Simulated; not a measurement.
Cu$_{3}$Sn: a faulty run and its cure

The input below was meant for crystalline Cu$_{3}$Sn, with PBE, plane waves and PAW.

```yaml
crystal:
  lattice:
    - [4.32, 0.0, 0.0]
    - [0.0, 5.49, 0.0]
    - [0.0, 0.0, 4.74]
  atoms:
    - { symbol: Cu, position: [2.16, 0.0, 1.5784] }
    - { symbol: Cu, position: [0.0, 2.745, 3.1616] }
    - { symbol: Cu, position: [0.0, 1.3725, 0.7916] }
    - { symbol: Cu, position: [0.0, 4.1175, 0.7916] }
    - { symbol: Cu, position: [2.16, 4.1175, 3.9484] }
    - { symbol: Cu, position: [2.16, 1.3725, 3.9484] }
    - { symbol: Sn, position: [0.0, 0.0, 3.1616] }
    - { symbol: Sn, position: [2.16, 2.745, 1.5784] }
basis:
  ecutwfc: 420
kpoints:
  mp_grid: { grid: [6, 4, 4] }
hamiltonian:
  xc: pbe
scf:
  occupations: { method: gaussian, width: 0.1 }
  max_iter: 92
output:
  forces: true
  stress: true
  eigenvalues: true
```

Command:

```bash
dft run input.yaml --threads 2 --pin off --max-ram 5120MiB --backend cpu --events-out ev --progress --plain --runs-dir out
```

The program printed (HF is the Harris–Foulkes energy, dr2 the density residual in eV):

```text
Pseudopotential: Cu, paw, valence charge 19, recommended cutoff 420 eV (normal)
Pseudopotential: Sn, paw, valence charge 14, recommended cutoff 420 eV (normal)
Crystal: 8 atoms, lattice volume = 112.418 Å³
Basis set: ecut = 420 eV, 2199 PW (Γ), exchange–correlation on 60×80×64 points (8 copies of the dense FFT grid, shifted against one another)
Bands: 86, of which v1, the nominal top of the filled ones, is band 71 counted from 1 (70 counted from 0)
Symmetry: 1 space group operations
Space group: P1 (ITA 1), of the structure as read, at distance tolerance 4.8e-5 Å
k-points: 52 of 96 (time reversal used)
Initial density: superposition of atomic densities, corrected by the library's trained network
SCF iter   1: HF=-51510.957637 eV  Δρ=2.20e-1  dr2=3.03e1
SCF iter   2: HF=-51582.295677 eV  Δρ=8.02e-1  dr2=6.91e2  recentre
SCF iter   3: HF=-51499.344885 eV  Δρ=1.29e-1  dr2=1.24e1
SCF iter   4: HF=-51496.569860 eV  Δρ=5.04e-2  dr2=2.76e0
   ...
SCF iter  12: HF=-51496.083598 eV  Δρ=3.98e-5  dr2=1.65e-6
SCF iter  13: HF=-51496.083600 eV  Δρ=1.89e-5  dr2=3.26e-7
SCF iter  14: F=-51496.083600 eV  HF=-51496.083600 eV  Δρ=8.77e-6  dr2=5.94e-8
SCF 1 converged in 14 iterations: F = -51496.083600 eV  dr2 = 5.94e-8
SCF converged after 14 iterations
Free energy (F): -51496.083600 eV
E sigma→0 (E₀):  -51496.080768 eV
Entropy (-TS):   -0.005665 eV (-0.708 meV/atom)
Fermi energy:    16.457973 eV
--- Forces (eV/Å), atoms counted from 1 ---
  atom   1  Cu    29.78637093   100.49765294   -41.82699320
  atom   2  Cu    -2.95964196  -130.04031599    -5.70687525
  atom   3  Cu  -297.38810612    61.47686542  -318.56994188
  atom   4  Cu  -317.15333234   -27.25841079  -289.08210454
  atom   5  Cu   356.62237920     6.08887125   223.41981886
  atom   6  Cu   297.27138993    61.43813100   318.22673884
  atom   7  Sn   -71.26134019    60.99505676   107.21773392
  atom   8  Sn     5.08261364  -133.19778308     6.32194789
--- Stress (GPa, compression-positive) ---
      678.850105      34.372479     498.571160
       34.372473     895.107702     -68.854943
      498.571169     -68.854943     998.146442
  P = ⅓ Tr σ = 857.3681 GPa (8573.681 kbar)
```

Problem. The run finished without an error. What is wrong all the same?

Solution. The fault is Cartesian positions typed as fractional ones. The positions, taken modulo the cell, no longer form the crystal. The cure is fractional positions.

The change to the input (which also takes the mesh and iteration limit of the reference run):

```diff
 crystal:
   atoms:
-    - { symbol: Cu, position: [2.16, 0.0, 1.5784] }
-    - { symbol: Cu, position: [0.0, 2.745, 3.1616] }
-    - { symbol: Cu, position: [0.0, 1.3725, 0.7916] }
-    - { symbol: Cu, position: [0.0, 4.1175, 0.7916] }
-    - { symbol: Cu, position: [2.16, 4.1175, 3.9484] }
-    - { symbol: Cu, position: [2.16, 1.3725, 3.9484] }
-    - { symbol: Sn, position: [0.0, 0.0, 3.1616] }
-    - { symbol: Sn, position: [2.16, 2.745, 1.5784] }
+    - { symbol: Cu, position: [0.5, 0.0, 0.333] }
+    - { symbol: Cu, position: [0.0, 0.5, 0.667] }
+    - { symbol: Cu, position: [0.0, 0.25, 0.167] }
+    - { symbol: Cu, position: [0.0, 0.75, 0.167] }
+    - { symbol: Cu, position: [0.5, 0.75, 0.833] }
+    - { symbol: Cu, position: [0.5, 0.25, 0.833] }
+    - { symbol: Sn, position: [0.0, 0.0, 0.667] }
+    - { symbol: Sn, position: [0.5, 0.5, 0.333] }
 kpoints:
-  mp_grid: { grid: [6, 4, 4] }
+  mp_grid: { grid: [8, 8, 8] }
 scf:
-  max_iter: 92
```

The mended run converges, with a pressure of 4.55 GPa, a largest force of 0.536 eV/Å, no gap. The faulty run's energy lay 37.89 eV per atom higher.

The mended run took 90 s on 2 threads of Intel(R) Xeon(R) Processor @ 2.50GHz (Skylake/Cascade Lake) (shared host), peak memory 1.1 GiB.